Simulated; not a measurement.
**Notes on NaGdS₂**

```yaml
crystal:
  lattice:
    - [1.99490, 1.15175, 6.60044]
    - [-3.98979, 2.30350, 13.20088]
    - [0.00000, -2.30351, 6.60044]
  atoms:
    - { symbol: Na, position: [0.00000, 0.00000, 0.00000] }
    - { symbol: Na, position: [0.00000, 0.50000, 0.00000] }
    - { symbol: Gd, position: [0.50000, 0.25000, 0.50000] }
    - { symbol: Gd, position: [0.50000, 0.75000, 0.50000] }
    - { symbol: S, position: [0.24472, 0.12236, 0.24472] }
    - { symbol: S, position: [0.24472, 0.62236, 0.24472] }
    - { symbol: S, position: [0.75528, 0.37764, 0.75528] }
    - { symbol: S, position: [0.75528, 0.87764, 0.75528] }
```

Single point with PBE, with U_eff = 6.74 eV on Gd f (all-electron-ortho-atomic projectors), collinear spin. Cutoff 420 eV, PAW datasets, 5×3×5 Γ-centred k mesh, fermi-dirac filling (width 0.1 eV).

Magnetic state (reached from a saved solution, and it need not be the lowest): Gd3 down, Gd4 up.

Problem. Metal or insulator? Give the gap.

Solution. The gap is 2.14 eV, indirect or between spins (the least direct gap found is 2.26 eV). A semilocal functional usually gives too small a gap.

Problem. What do density and ELF say about some of the short contacts?

Solution. Gd–S at 2.77 Å: least valence density 0.30 e/Å³ and ELF 0.25 there. Na–S at 2.90 Å: least valence density 0.08 e/Å³ and ELF 0.02 there, a closed-shell (ionic or weak) contact. Both are smooth PAW fields, read partly inside the augmentation spheres.

Problem. Give the spin moments.

Solution. Gd3 -7.05, Gd4 +7.05 μB of spin moment in Bader basins; net size 0.00 μB a cell.

Problem. Which atom feels the largest force, and which way?

Solution. The largest is on S5 (and as large on other atoms): 0.07 eV/Å, components (0.00, 0.00, -0.07). It makes 57° with the line to a nearest neighbour, Gd3 at 2.77 Å.

Problem. Give the Bader charges.

Solution. Bader charges in e: Na +0.85, Gd +1.86, S -1.35. In the mean Gd gives up most and S takes most.

Origin: a database entry at a rescaled volume.

Timing: the run behind this (8 atoms in its input) took 75 s (wall time) on one thread (processor not recorded). The program was a development build.
